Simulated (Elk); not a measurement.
AgCl (Chlorargyrite):

```xyz
2
Lattice="0.0000 2.7350 2.7350 2.7350 0.0000 2.7350 2.7350 2.7350 0.0000" Properties=species:S:1:pos:R:3 pbc="T T T"
Ag    0.0000    0.0000    0.0000
Cl    2.7350    2.7350    2.7350
```

Base run:

* Program: Elk 11.2.3 (patched build)
* Functional: PBE
* Potentials or basis: APW+lo converged
* rgkmax: 10
* k mesh: 8 × 8 × 8
* Occupations: fermi-dirac, width 0.05 eV
* Spin: no spin polarisation

Its results: band gap on the k mesh 0.90 eV, indirect (least direct gap 3.32 eV).

Question: The run is repeated on the same cell with these changes: functional from PBE to PBEsol. What comes out?

Answer: Band gap on the k mesh 0.73 eV, indirect (least direct gap 3.18 eV).

A k mesh can miss the band edges.

Not every run made on this cell is shown here.

Of two timed runs behind this (inputs of 2 atoms), the shorter took 26 s of wall time and the longer 28 s, on 4 threads of AMD EPYC 7R43 (Zen 3) or Arm Neoverse V2. The hosts were shared with other jobs, which can slow a run.
